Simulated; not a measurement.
Crystal: TiAu.

```
Au Ti
1.0
     4.61507    0.00000    0.00000
     0.00000    2.95519    0.00000
     0.00000    0.00000    4.94751
Au Ti
2 2
Direct
  0.75000 0.50000 0.67589
  0.25000 0.50000 0.32411
  0.75000 0.00000 0.17981
  0.25000 0.00000 0.82019
```

The cell is a database's computed one.

| Quantity | Value |
| --- | --- |
| Program | unnamed code |
| Task | relaxation of cell and atoms |
| Functional | BLYP |
| Potentials or basis | built-in PAW |
| Cutoff | 420 eV (not typed: the program's choice for these potentials) |
| k mesh | 6 × 9 × 6 |
| Occupations | fermi-dirac, width 0.05 eV |
| Spin | no spin polarisation |

At the start: volume 16.87 Å³/atom.

How do energy, volume and symmetry change on relaxing?

It ends after 6 steps and the volume is 17.85 Å³/atom (+5.8 %); space group Pmma (No. 51, to 0.05 Å).

The path:
```
step  energy change (eV)  largest force (eV/Å)  volume (Å³)
   1              0.0000                0.3399        67.48
   2             -0.1173                0.0752        71.17
   3             -0.1210                0.0246        71.27
   4             -0.1215                0.0101        71.42
   5             -0.1215                0.0008        71.38
   6             -0.1229                0.0007        71.38
```

Final structure:
```
Au Ti
1.0
     4.77659    0.00000    0.00000
     0.00000    2.97561    0.00000
     0.00000    0.00000    5.02235
Au Ti
2 2
Cartesian
  3.5824 1.4878 3.4619
  1.1941 1.4878 1.5604
  3.5824 0.0000 0.9719
  1.1941 0.0000 4.0504
```

Caveat: the plane-wave basis is chosen anew once the cell has moved, so the energies of steps on either side of that aren't comparable; the PAW data sets come from PBE, with cores solved anew for the run's functional, which leaves a small shift of forces and pressure.

Timing: the BLYP cell relaxation behind this (4 atoms in its input) took 10 s of wall time on 2 threads of AMD EPYC 9R45 (Zen 5), with a peak memory of 0.54 GiB. The command was `dft run input.yaml --threads 2 --pin off --max-ram 5632MiB --backend cpu --events-out ev --progress --plain --runs-dir out`. The host was shared, and the program was a development build.
